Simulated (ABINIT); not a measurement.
## CaH2O2 (Portlandite) in ABINIT: the effect of functional

Crystal: CaH2O2 (Portlandite).

```
CELL_PARAMETERS angstrom
3.58900 0.00000 0.00000
-1.79450 3.10817 0.00000
0.00000 0.00000 4.91100
ATOMIC_POSITIONS crystal
Ca 0.00000 0.00000 0.00000
O 0.66667 0.33333 0.23410
O 0.33333 0.66667 0.76590
H 0.66667 0.33333 0.42850
H 0.33333 0.66667 0.57150
```

Alike in all runs:

```yaml
Program: ABINIT 10.8.3 (patched build)
Task: band structure
k_mesh: 9 × 9 × 6
Occupations: fermi-dirac, width 0.05 eV
Spin: no spin polarisation
```

```tsv
functional	potentials or basis	cutoff	gap on the mesh (eV)	pressure (GPa)	largest force (eV/Å)
PBEsol	PseudoDojo NC SR PBEsol v0.4.1 standard	1143 eV	4.10	-0.3	0.91
LDA	JTH PAW LDA v2.0	680 eV	3.95	-2.8	1.39
r2SCAN	JTH PAW PBE v2.0	816 eV	?	?	?
```

**Question.** What does the run with functional r2SCAN give?

**Answer.** gap on the mesh 4.87 eV; pressure 0.0 GPa; largest force 0.54 eV/Å.

Caveats: the atomic spheres overlap (some runs); forces of over 1 eV/Å show positions far from the minimum, so gaps and moduli don't describe the material at rest (some runs); the PAW data sets were made with another functional, which shifts forces and pressure a little (some runs).

Wall time of the runs with 5 atoms in the input: LDA band structure, 20 s; PBEsol band structure, 52 s; r2SCAN band structure, 87 s. They ran on 4 MPI ranks of Intel Xeon 6975P-C (Granite Rapids). Launch command: `mpirun --bind-to none -np 4 abinit run.abi > log 2>&1`. Each time covers all that its run computed. The hosts were shared with other jobs.
